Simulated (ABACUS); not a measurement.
**NiPt: equation of state with PBEsol**

NiPt:

```
CELL_PARAMETERS angstrom
2.70994 0.00000 0.00000
0.00000 2.70994 0.00000
0.00000 0.00000 3.57832
ATOMIC_POSITIONS crystal
Pt 0.00000 0.00000 0.00000
Ni 0.50000 0.50000 0.50000
```

The cell comes from a database or a generator and needn't be the stable form of this composition.

| Property | Result |
| --- | --- |
| Program | ABACUS 3.10.1 |
| Task | equation of state |
| Functional | PBEsol |
| Potentials or basis | SG15 ONCV 1.2 PBE |
| Cutoff | 1333 eV |
| Density cutoff | 5333 eV |
| Basis | plane waves |
| k mesh | 7 × 7 × 6 |
| Occupations | fermi-dirac, width 0.05 eV |
| Spin | collinear spin, ferromagnetic start |
| Starting moments | [0.0, 1.0] μB |

| Item | Value |
| --- | --- |
| Equilibrium volume | 12.87 Å³/atom |
| Bulk modulus at fixed shape and positions | 251 GPa |
| Pressure derivative of the bulk modulus | 5.3 (rough: it moves with the points fitted) |

Energy against volume, from the lowest point:
| volume (Å³/atom) | energy (meV/atom) |
| --- | --- |
| 12.351 | 18.05 |
| 12.876 | 0.00 |
| 13.402 | 15.63 |
| 13.928 | 57.34 |

All runs of the series together: 110 s on 4 threads of Intel(R) Xeon(R) 6975P-C (Granite Rapids), on a shared host.

Caveat: the cell was scaled at fixed shape and fractional positions, which overstates the stiffness of a crystal with free parameters, most of all of layers and chains; the potentials were made for another functional, which shifts forces and pressure. The run has no spin-orbit coupling, so splittings on Pt are missing.
